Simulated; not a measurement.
# TiZn (Pm-3m), two-dimensional strain map

Computed with DFT LDA, scalar-relativistic, plane waves, PAW. Settings: plane waves to 420 eV, k-mesh 16×16×16 (Γ-centred), Gaussian smearing 0.15 eV. No spin polarisation. Energies are free energies at this smearing, counted from the undisturbed cell; pressure is positive in compression.

Reference structure (as given, not relaxed at this level; it stands at -7.2 GPa, and it needn't be the usual structure):

```xyz
2
Lattice="3.1237 0.0000 0.0000 0.0000 3.1237 0.0000 0.0000 0.0000 3.1237" Properties=species:S:1:pos:R:3 pbc="T T T"
Ti    1.5619    1.5619    1.5619
Zn    0.0000    0.0000    0.0000
```

The cell is strained by p along both x and y and by q along z, fractional coordinates fixed. Points are written (p, q).

Energy above the undisturbed cell in meV/atom (a dash: not computed):

| p \ q | -0.030 | 0.000 | 0.030 |
| --- | --- | --- | --- |
| -0.030 | -13.6 | -19.4 | -12.9 |
| 0.000 | -14.6 | 0.0 | 25.5 |
| 0.030 | 27.4 | 59.0 | – |

Pressure in GPa:

| p \ q | -0.030 | 0.000 | 0.030 |
| --- | --- | --- | --- |
| -0.030 | 4.9 | 0.3 | -3.5 |
| 0.000 | -3.6 | -7.2 | -10.1 |
| 0.030 | -9.9 | -12.6 | – |

Run times: 8 of the runs behind this (LDA single point; inputs of 2 atoms) needed 3.5 to 9.2 s of wall time each (median 8.7 s), on one thread (processor not recorded). The program was a development build.
